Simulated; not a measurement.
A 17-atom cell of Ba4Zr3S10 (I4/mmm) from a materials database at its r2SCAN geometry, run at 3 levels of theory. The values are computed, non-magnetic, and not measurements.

The PBE+SOC input:
```yaml
crystal:
  lattice:
    - [-2.5104011356, 2.5104011356, 17.8805127886]
    - [2.5104011356, -2.5104011356, 17.8805127886]
    - [2.5104011356, 2.5104011356, -17.8805127886]
  atoms:
    - { symbol: Ba, position: [0.4323359216, 0.4323359216, 0.0] }
    - { symbol: Ba, position: [0.5676640784, 0.5676640784, 0.0] }
    - { symbol: Ba, position: [0.3000442324, 0.3000442324, 0.0] }
    - { symbol: Ba, position: [0.6999557676, 0.6999557676, 0.0] }
    - { symbol: Zr, position: [0.0, 0.0, 0.0] }
    - { symbol: Zr, position: [0.8570800144, 0.8570800144, 0.0] }
    - { symbol: Zr, position: [0.1429199856, 0.1429199856, 0.0] }
    - { symbol: S, position: [0.3606523748, 0.8606523748, 0.5] }
    - { symbol: S, position: [0.1393476252, 0.6393476252, 0.5] }
    - { symbol: S, position: [0.6393476252, 0.1393476252, 0.5] }
    - { symbol: S, position: [0.8606523748, 0.3606523748, 0.5] }
    - { symbol: S, position: [0.5, 0.0, 0.5] }
    - { symbol: S, position: [0.0, 0.5, 0.5] }
    - { symbol: S, position: [0.21295262, 0.21295262, 0.0] }
    - { symbol: S, position: [0.9295579312, 0.9295579312, 0.0] }
    - { symbol: S, position: [0.0704420688, 0.0704420688, 0.0] }
    - { symbol: S, position: [0.78704738, 0.78704738, 0.0] }
kpoints:
  mp_grid: { grid: [8, 8, 8] }
  band_path:
    path:
      - [0.0, 0.0, 0.0]
      - [0.0, 0.0, 0.5]
      - [0.25, 0.25, 0.25]
      - [0.0, 0.5, 0.0]
      - [0.5, 0.5, -0.5]
      - [0.2549279503, 0.7450720497, -0.2549279503]
      - [-0.2549279503, 0.2549279503, 0.2549279503]
      - [-0.0098559005, 0.0098559005, 0.5]
      - [0.5, 0.5, -0.0098559005]
    npoints: 1
hamiltonian:
  xc: pbe
scf:
  occupations: { method: fermi_dirac, width: 0.02 }
  n_extra_bands: 16
magnetization:
  noncollinear: true
  spin_orbit: true
output:
  forces: true
  stress: true
  eigenvalues: true
  write_density: true
  write_potential: true
  elf: true
  volumetric_format: npy
```

Main results, then, where recorded, the levels near the gap in eV from the Fermi energy (columns number the bands from 0), one row a point of the path (Γ, X, P, N, M, S, S₀, R, G):
```
Crystal: 17 atoms, lattice volume = 450.740 Å³
Symmetry: 16 space group operations + 16 with time reversal
Magnetic group: BNS 139.532 (UNI 1192)
```
```
Basis set: ecut = 420 eV, 8855 PW (Γ), FFT grids on a1−a2, a2, a1+a3
k-points: 59 of 512
SCF 1 converged in 11 iterations: F = -45423.916759 eV  dr2 = 1.06e-8
Free energy (F): -45423.916759 eV
Fermi energy:    7.568305 eV
--- Forces (eV/Å), atoms counted from 1 ---
  atom   1  Ba      0.00000      0.00000      0.02563
  atom   2  Ba      0.00000      0.00000    -0.02563
  atom   3  Ba      0.00000      0.00000      0.02322
  atom   4  Ba      0.00000      0.00000    -0.02322
  atom   5  Zr      0.00000      0.00000      0.00000
  atom   6  Zr      0.00000      0.00000    -0.01839
  atom   7  Zr      0.00000      0.00000      0.01839
  atom   8  S       0.00000      0.00000    -0.00516
  atom   9  S       0.00000      0.00000      0.00516
  atom  10  S       0.00000      0.00000      0.00516
  atom  11  S       0.00000      0.00000    -0.00516
  atom  12  S       0.00000      0.00000      0.00000
  atom  13  S       0.00000      0.00000      0.00000
  atom  14  S       0.00000      0.00000      0.06098
  atom  15  S       0.00000      0.00000    -0.01766
  atom  16  S       0.00000      0.00000      0.01766
  atom  17  S       0.00000      0.00000    -0.06098
--- Stress (GPa, compression-positive) ---
        0.330441       0.000000       0.000000
        0.000000       0.330441       0.000000
        0.000000       0.000000       0.261294
  P = ⅓ Tr σ = 0.3074 GPa (3.074 kbar)
```

PBE+SOC gives an indirect gap of 0.47 eV, from X to Γ; the least direct gap is 0.75 eV at Γ.

r2SCAN. Against the first input these blocks differ (the band path and keys that only write files left aside):
```yaml
hamiltonian:
  xc: r2scan
scf:
  occupations: { method: fixed }
  n_extra_bands: 8
```
(magnetization left out)

```
Basis set: ecut = 500 eV, 11401 PW (Γ), FFT grids on a1+a3, a2+a3, a3
k-points: 59 of 512
SCF 1 converged in 8 iterations: F = -45537.905375 eV  dr2 = 4.93e-8
Free energy (F): -45537.905375 eV
Fermi energy:    7.153744 eV
--- Forces (eV/Å), atoms counted from 1 ---
  atom   1  Ba      0.00000      0.00000    -0.00092
  atom   2  Ba      0.00000      0.00000      0.00092
  atom   3  Ba      0.00000      0.00000    -0.00034
  atom   4  Ba      0.00000      0.00000      0.00034
  atom   5  Zr      0.00000      0.00000      0.00000
  atom   6  Zr      0.00000      0.00000      0.00273
  atom   7  Zr      0.00000      0.00000    -0.00273
  atom   8  S       0.00000      0.00000    -0.00113
  atom   9  S       0.00000      0.00000      0.00113
  atom  10  S       0.00000      0.00000      0.00113
  atom  11  S       0.00000      0.00000    -0.00113
  atom  12  S       0.00000      0.00000      0.00000
  atom  13  S       0.00000      0.00000      0.00000
  atom  14  S       0.00000      0.00000      0.00005
  atom  15  S       0.00000      0.00000      0.00110
  atom  16  S       0.00000      0.00000    -0.00110
  atom  17  S       0.00000      0.00000    -0.00005
--- Stress (GPa, compression-positive) ---
       -0.000997       0.000000       0.000000
        0.000000      -0.000997       0.000000
        0.000000       0.000000       0.000203
  P = ⅓ Tr σ = -0.0006 GPa (-0.006 kbar)
```
```tsv
band_63	band_64	band_65	band_66	band_67	band_68	band_69	band_70
-0.750	-0.750	-0.371	-0.370	-0.370	0.768	0.786	0.967
-0.291	-0.288	-0.121	-0.062	0.000	3.285	3.306	3.470
-0.291	-0.288	-0.062	-0.049	-0.049	3.294	3.294	3.505
-1.187	-0.771	-0.742	-0.575	-0.079	1.602	2.206	2.907
-0.761	-0.761	-0.583	-0.396	-0.396	0.773	0.781	0.968
-1.186	-0.770	-0.743	-0.580	-0.078	1.605	2.199	2.911
-1.186	-0.770	-0.743	-0.580	-0.078	1.605	2.199	2.911
-0.293	-0.290	-0.122	-0.065	-0.001	3.282	3.304	3.468
-0.293	-0.290	-0.122	-0.065	-0.001	3.282	3.304	3.468
```

The r2SCAN gap is indirect, 0.77 eV (X to Γ), below the direct gap of 1.14 eV at Γ. The mean stress is close to zero (0.00 GPa).

HSE06. Against the first input these blocks differ (the band path and keys that only write files left aside):
```yaml
kpoints:
  mp_grid: { grid: [4, 4, 4] }
hamiltonian:
  xc: hse06
scf:
  occupations: { method: fixed }
  n_extra_bands: 8
```
(magnetization left out)

```
Basis set: ecut = 420 eV, 8855 PW (Γ), FFT grids on a1−a2, a2, a1+a3
k-points: 13 of 64
SCF 1 stopped early in 7 iterations: F = -45402.191180 eV  dr2 = 1.11e-5
Exchange kernel: α = 0.2500, screened, ω = 0.2079 Å⁻¹, Wigner–Seitz truncation, v(0) = 1045.9137 eV·Å³, q-mesh 4×4×4
SCF 2 stopped early in 8 iterations: F = -45435.678439 eV  dr2 = 1.48e-5
hybrid outer 1: dexx = +6.252e-2 eV, tail = 7.51e-5 eV
SCF 3 converged in 7 iterations: F = -45435.678071 eV  dr2 = 3.36e-9
hybrid outer 2: dexx = +4.198e-6 eV, tail = 2.12e-8 eV, Δε = 3.76e-3 eV, ΔF = 6.18e-3 eV/Å
Free energy (F): -45435.678071 eV
Fermi energy:    6.803037 eV
--- Forces (eV/Å), atoms counted from 1 ---
  atom   1  Ba      0.00000      0.00000      0.02333
  atom   2  Ba      0.00000      0.00000    -0.02333
  atom   3  Ba      0.00000      0.00000      0.02653
  atom   4  Ba      0.00000      0.00000    -0.02653
  atom   5  Zr      0.00000      0.00000      0.00000
  atom   6  Zr      0.00000      0.00000    -0.11612
  atom   7  Zr      0.00000      0.00000      0.11612
  atom   8  S       0.00000      0.00000    -0.00293
  atom   9  S       0.00000      0.00000      0.00293
  atom  10  S       0.00000      0.00000      0.00293
  atom  11  S       0.00000      0.00000    -0.00293
  atom  12  S       0.00000      0.00000      0.00000
  atom  13  S       0.00000      0.00000      0.00000
  atom  14  S       0.00000      0.00000    -0.14766
  atom  15  S       0.00000      0.00000      0.02757
  atom  16  S       0.00000      0.00000    -0.02757
  atom  17  S       0.00000      0.00000      0.14766
--- Stress (GPa, compression-positive) ---
       -0.570555       0.000000       0.000000
        0.000000      -0.570555       0.000000
        0.000000       0.000000      -0.838364
  P = ⅓ Tr σ = -0.6598 GPa (-6.598 kbar)
```
```tsv
band_63	band_64	band_65	band_66	band_67	band_68	band_69	band_70
-0.779	-0.779	-0.392	-0.385	-0.385	1.208	1.230	1.417
-0.287	-0.284	-0.130	-0.046	0.000	3.916	3.929	4.151
-0.287	-0.284	-0.053	-0.053	-0.046	3.922	3.922	4.171
-1.250	-0.820	-0.783	-0.605	-0.083	2.086	2.754	3.524
-0.788	-0.788	-0.620	-0.411	-0.411	1.213	1.225	1.417
-1.249	-0.819	-0.784	-0.610	-0.083	2.090	2.746	3.529
-1.249	-0.819	-0.784	-0.610	-0.083	2.090	2.746	3.529
-0.289	-0.286	-0.132	-0.049	-0.001	3.912	3.927	4.149
-0.289	-0.286	-0.132	-0.049	-0.001	3.912	3.927	4.149
```

The HSE06 gap is indirect, 1.21 eV (X to Γ), below the direct gap of 1.59 eV at Γ. With the atoms held, the mean pressure is -0.7 GPa (compression positive). (The program warns that its thresholds are loose for a hybrid's stress.)

Small level splittings and stresses of the hybrids carry the error of their coarser meshes.

Totals of different functionals, or with and without spin-orbit coupling, can't be compared.

Only the levels marked +SOC include spin-orbit coupling.

Time and hardware: 6 timed runs behind this (inputs of 17 atoms) took 33 s to 8.7 min of wall time each (median 56 s), on one NVIDIA H100 GPU, with 2 threads of AMD EPYC 7R13 (Zen 3). For example: PBE band structure, 33 s; r2SCAN single point, 38 s; r2SCAN relaxation, 41 s; PBE relaxation, 75 s; HSE06 single point, 8.7 min. The times give a sense of scale, and aren't a controlled comparison. The hosts were shared, and the program was a development build.
